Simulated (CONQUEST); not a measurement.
Crystal: TlCl.

```
Tl Cl
1.0
     3.83400    0.00000    0.00000
     0.00000    3.83400    0.00000
     0.00000    0.00000    3.83400
Tl Cl
1 1
Cartesian
  0.0000 0.0000 0.0000
  1.9170 1.9170 1.9170
```

- Program: CONQUEST 1.3
- Task: single point
- Functional: PBE
- Potentials or basis: PseudoDojo NC PBE, DZP, grid cutoff 120 Ha
- k mesh: 7 × 7 × 7
- Occupations: fermi-dirac, width 0.05 eV
- Spin: no spin polarisation

On this cell: pressure 1.2 GPa; largest force zero by symmetry; band gap on the k mesh 2.61 eV, direct.

The same run follows on a disturbed copy (atoms moved at random, drawn with an rms of 0.05 Å):

```
Tl Cl
1.0
     3.83400    0.00000    0.00000
     0.00000    3.83400    0.00000
     0.00000    0.00000    3.83400
Tl Cl
1 1
Cartesian
  0.0562 0.0328 0.0386
  1.9031 1.9440 1.9269
```

Question: What does the disturbed cell give?

Answer: The energy moves by +1.2 meV/atom; pressure 1.1 GPa; largest force 0.039 eV/Å; band gap on the k mesh 2.61 eV, indirect (least direct gap 2.62 eV).

Forces in eV/Å, atoms in the order of the input:
```
Tl  -0.032 -0.014 -0.019
Cl   0.028  0.010  0.016
```

Stress tensor (GPa, compression positive):
```
0.99 0.00 0.01
0.00 1.14 0.00
0.01 0.00 1.05
```

Caveats: spin-orbit coupling is left out, which as a rule narrows the gap of such compounds by several tenths of an eV; an odd mesh through Γ misses points on the zone boundary, where band edges often lie; the basis of atomic orbitals isn't converged, which shifts pressures, moduli and gaps.

Run times: two timed runs behind this (PBE single point) took 23 s of wall time each, on one thread of Intel Xeon 6975P-C (Granite Rapids). Launch command: `OMP_NUM_THREADS=1 Conquest`. The hosts were shared with other jobs, which can slow a run.
